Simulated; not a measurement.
# CdAg: what relativity and spin–orbit coupling change

```
CELL_PARAMETERS angstrom
3.33000 0.00000 0.00000
0.00000 3.33000 0.00000
0.00000 0.00000 3.33000
ATOMIC_POSITIONS crystal
Cd 0.50000 0.50000 0.50000
Ag 0.00000 0.00000 0.00000
```

Atoms are numbered in the order listed.

The cell is COD entry 9008796, as deposited and not checked against the literature; nothing was relaxed.

One fixed cell is solved with PBE by full-potential LAPW under different relativistic treatments. Pressure is positive in compression.

The runs use a Γ-centred 10×10×10 k mesh, Fermi–Dirac smearing of 0.03 eV, basis error target 0.25 meV/atom, no spin polarisation.

```tsv
setting	P (GPa)	lowest level at Γ above −25 eV, from the valence-band top or, without a gap, the Fermi level (eV)
scalar-relativistic	?	-9.50
non-relativistic	10.00	?
with spin–orbit coupling	4.09	-9.63
```

**Question.** What belongs in the row "scalar-relativistic", column "P (GPa)"?

**Answer.** 4.24.

**Question.** Fill in "lowest level at Γ above −25 eV, from the valence-band top or, without a gap, the Fermi level (eV)" for the row "non-relativistic".

**Answer.** -10.29.

Run times: 3 timed runs behind this (inputs of 2 atoms) took 16 s to 5.1 min of wall time each, on one thread (processor not recorded). The program was a development build.
